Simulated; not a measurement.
# SnP

The computed numbers are results of PBE, scalar-relativistic (no spin polarisation) in a plane-wave PAW code at 420 eV, 12×12×12 k-mesh, Gaussian smearing of 0.05 eV. The datasets are the program's generated set soft_2.

```xyz
2
Lattice="-1.9327 1.9327 3.0451 1.9327 -1.9327 3.0451 1.9327 1.9327 -3.0451" Properties=species:S:1:pos:R:3 pbc="T T T"
Sn    0.0000    0.0000   -0.0144
P     0.0000    0.0000    2.6210
```

The chain of runs began from a cell as deposited in COD, expanded in volume.

The cell above was scaled in volume, and shape and atoms were relaxed at each volume within its symmetry. Energies are counted from the cell above.

The cell is relaxed to zero pressure at this level.

| V (Å³/atom) | ΔE (meV/atom) | P (GPa) |
| --- | --- | --- |
| 21.84 | ? | ? |
| 22.29 | 1.6 | 1.2 |
| 22.75 | 0.0 | 0.0 |
| 23.20 | 1.3 | -0.8 |
| 23.66 | 4.9 | -1.7 |

Question: Fill in the withheld row.

Answer: ΔE (meV/atom): 6.2, P (GPa): 2.2.

Question: What do the points give for the equilibrium volume, the bulk modulus and its pressure derivative (third-order Birch–Murnaghan)?

Answer: V0 = 22.77 Å³/atom, B0 = 48 GPa, B0′ isn't fixed: the energies give 4.6, and a fit of the pressures differs by over 0.35.

B0·V0 = 47.8 GPa × 22.77 Å³ = 6.79 eV/atom sets the scale: near the minimum ΔE ≈ ½ B0 V0 x², with x = V/V0 − 1, and a pressure of 0.5 GPa squeezes the volume by about 1 %. At the ends of the curve: x = −4.1 % predicts 5.7 meV/atom and the run gives 6.2; x = +3.9 % predicts 5.2 meV/atom and the run gives 4.9. The lopsidedness is anharmonic: atoms resist being pushed together more than being pulled apart.

The cell is a metal with an odd number of electrons, and spin polarisation wasn't tried.

Wall-clock times with 2 atoms in the input, where recorded: PBE fixed-volume relaxation (4 runs), 16 to 23 s each; PBE single point, 30 s. They ran on 2 threads of Arm Neoverse V2. Launch command: `dft run input.yaml --threads 2 --pin off --max-ram 2662MiB --backend cpu --events-out ev --progress --plain --runs-dir out`. Each time covers all that its run computed. The hosts were shared, so the times are rough. The program was a development build.
